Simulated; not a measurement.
Input and command of a plane-wave DFT calculation:

```yaml
crystal:
  lattice:
    - [4.3448392139, 0.0, 0.0]
    - [-2.172419607, 3.7627411346, 0.0]
    - [0.0, 0.0, 5.21606]
  atoms:
    - { symbol: Ba, position: [0.0, 0.0, 0.0] }
    - { symbol: Al, position: [0.6666666667, 0.3333333333, 0.5395] }
    - { symbol: Ge, position: [0.2563209273, 0.6102896727, 0.3975853242] }
    - { symbol: H, position: [0.6666666667, 0.3333333333, 0.8703] }
basis:
  ecutwfc: 500
kpoints:
  mp_grid: { grid: [6, 6, 6] }
hamiltonian:
  xc: r2scan
scf:
  occupations: { method: gaussian, width: 0.05 }
output:
  forces: true
  stress: true
  eigenvalues: true
```

```bash
dft run input.yaml --threads 1 --pin off --max-ram 2560MiB --backend cpu --events-out ev --progress --plain --runs-dir out
```

Processor: Arm Neoverse V1, 1 thread, on a host shared with other jobs.

How long does it run, and how much memory does it take?

About 44 s on 1 thread of Arm Neoverse V1, on a shared host, peak memory 0.58 GiB. It solves 18 bands at 112 k points (the mesh reduced by symmetry) with about 2173 plane waves, in 7 SCF iterations.
